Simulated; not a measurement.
# TiPbO3, settings compared

Run with:

```bash
dft run input.yaml --threads 1 --pin off --max-ram 2560MiB --backend cpu --events-out ev --progress --plain --runs-dir out
```

Input:

```yaml
crystal:
  lattice:
    - [3.91701928, 0.0, 3.91701928]
    - [0.0, 3.91701928, 0.0]
    - [3.91701928, 0.0, -3.91701928]
  atoms:
    - { symbol: Pb, position: [0.0, 0.0, 0.0] }
    - { symbol: Pb, position: [0.5, 0.0, 0.5] }
    - { symbol: Ti, position: [0.0, 0.5, 0.5] }
    - { symbol: Ti, position: [0.5, 0.5, 0.0] }
    - { symbol: O, position: [0.25, 0.5, 0.75] }
    - { symbol: O, position: [0.75, 0.5, 0.25] }
    - { symbol: O, position: [0.0, 0.0, 0.5] }
    - { symbol: O, position: [0.5, 0.0, 0.0] }
    - { symbol: O, position: [0.25, 0.5, 0.25] }
    - { symbol: O, position: [0.75, 0.5, 0.75] }
  symmetry: { tolerance: 0.0003 }
kpoints:
  mp_grid: { grid: [3, 5, 3], shift: [0, 0, 0] }
magnetization:
  spin_polarized: false
scf:
  occupations: { method: fermi_dirac, width: 0.0125 }
hamiltonian:
  pseudopotentials: { kind: paw }
  xc: pbe
  hubbard:
    projectors: all-electron-ortho-atomic
    sites: [{ species: Ti, l: d, u_eff: 1.36 }]
basis:
  ecutwfc: 420
output:
  forces: true
  stress: true
  eigenvalues: true
```

Origin of the cell: a database entry, scaled a little.

Output of this run (shortened):

```
SCF iter   1: F=—  HF=-32223.746043 eV  Δρ=6.14e-2  dr2=6.03e0
SCF iter   2: F=—  HF=-32222.595405 eV  Δρ=3.56e-2  dr2=1.83e0  defer=28
SCF iter   3: F=—  HF=-32222.352632 eV  Δρ=2.25e-2  dr2=7.29e-1  defer=31
SCF iter   4: F=—  HF=-32222.219201 eV  Δρ=5.67e-3  dr2=3.51e-2  defer=31
SCF iter   5: F=—  HF=-32222.218930 eV  Δρ=1.30e-3  dr2=1.56e-3  defer=30
SCF iter   6: F=—  HF=-32222.220022 eV  Δρ=3.23e-4  dr2=1.01e-4  defer=30
SCF iter   7: F=—  HF=-32222.220094 eV  Δρ=2.68e-4  dr2=7.26e-5  defer=30
SCF iter   8: F=—  HF=-32222.220074 eV  Δρ=5.21e-5  dr2=2.31e-6  defer=30
SCF iter   9: F=—  HF=-32222.220077 eV  Δρ=1.11e-5  dr2=1.69e-7  defer=30
SCF iter  10: F=-32222.220077 eV  HF=-32222.220077 eV  Δρ=1.92e-6  dr2=3.61e-9
SCF 1 converged in 10 iterations: F = -32222.220077 eV  dr2 = 3.61e-9
SCF converged after 10 iterations
Free energy (F): -32222.220077 eV
Harris-Foulkes:  -32222.220077 eV  (|F-HF|=2.11e-9)
Internal energy: -32222.220077 eV  (E = F + TS)
E sigma→0 (E₀):  -32222.220077 eV
Fermi energy:    11.959905 eV
--- Per-component energies (eV) ---
  E_band       = -284.116460
  E_kinetic    = 2174.274933
  E_local      = -5044.641804  (includes V_loc(G=0)·N_el)
  E_nonlocal   = 992.174302
  E_hartree    = 1938.934929
  E_xc         = -1087.611855
  E_vxc        = -1084.287047  (∫ρ·V_xc dr)
  E_hubbard    = 2.331440  (on-site DFT+U / exact-exchange correction)
  E_vhub       = 1.599964  (the Hubbard potential's part of the band-sum identity)
  E_paw        = -23840.135338  (= ΣΔE_a)
  E_vpaw       = -1201.120125  (= ΣTr[D̂ρ^β])
  E_aug_tail   = 0.014721  (compensation charges beyond the density's cutoff)
  E_ewald      = -7357.561404
  E_smearing   = -0.000000  (= −TS)
  Σ components = -32222.220077   (vs F -32222.220077, Δ=0.00e0)
--- Forces (eV/Å), atoms counted from 1 ---
  atom   1  Pb     0.000000     0.000000     0.000000
  atom   2  Pb     0.000000     0.000000     0.000000
[… 4 lines left out …]
  atom   7  O      0.000000     0.000000     0.000000
  atom   8  O      0.000000     0.000000    -0.000000
  atom   9  O     -0.000000    -0.000000     0.000000
  atom  10  O     -0.000000     0.000000     0.000000
  max |Σ_I F_I| component: 0.0 eV/Å
--- Stress (GPa, compression-positive) ---
        7.468997      -0.000000      -0.000000
       -0.000000       7.657729       0.000000
        0.000000       0.000000       7.468997
  P = ⅓ Tr σ = 7.5319 GPa (75.319 kbar)
Occupation matrices written to <dir>
```

The same input was run again with these changes:

1. `kpoints.mp_grid.grid` [3, 5, 3] → [4, 6, 4]; `crystal.symmetry` { tolerance: 0.0003 } → { detect: false }
2. `total_charge` default → -1
3. `scf.n_extra_bands` default → 16; `hamiltonian.hubbard` { projectors: all-electron-ortho-atomic, sites: [{ species: Ti, l: d, u_eff: 1.36 }] } → { sites: [{ species: Ti, l: d, u_eff: 5.0 }], double_counting: fll }
4. `scf.mixing` default → { algorithm: anderson, beta: 0.001, ndim: 1 }; `scf.max_iter` default → 60

```
 run        end  SCF iterations  P (GPa)  max force component (eV/Å)  gap on mesh (eV)  moment (μB)  ΔE(σ→0) (meV/atom)
base  converged              10     7.53                       0.000              2.09            –                   0
   1  converged              10     7.55                       0.000              1.77            –                0.20
   2  converged              11        –                       0.000                 –            –                   –
   3  converged              10     8.96                       0.000              2.59            –                   –
   4  converged              39     7.53                       0.000              2.09            –                0.00
```

Energies are compared only where functional, datasets, charge and starting cell are the same.

Caveats of the base run: no spin-orbit coupling, though heavy elements are present.

Run 2: charged cell with a uniform background, whose pressure depends on convention; no moments, though an odd count or open d shells may carry them; the k mesh is coarse if the cell is a metal.

Time of the base run: 7.5 s on 1 thread of Intel(R) Xeon(R) Platinum 8488C (Sapphire Rapids), with other jobs on the host, peak memory 0.47 GiB, from the program's own first density.
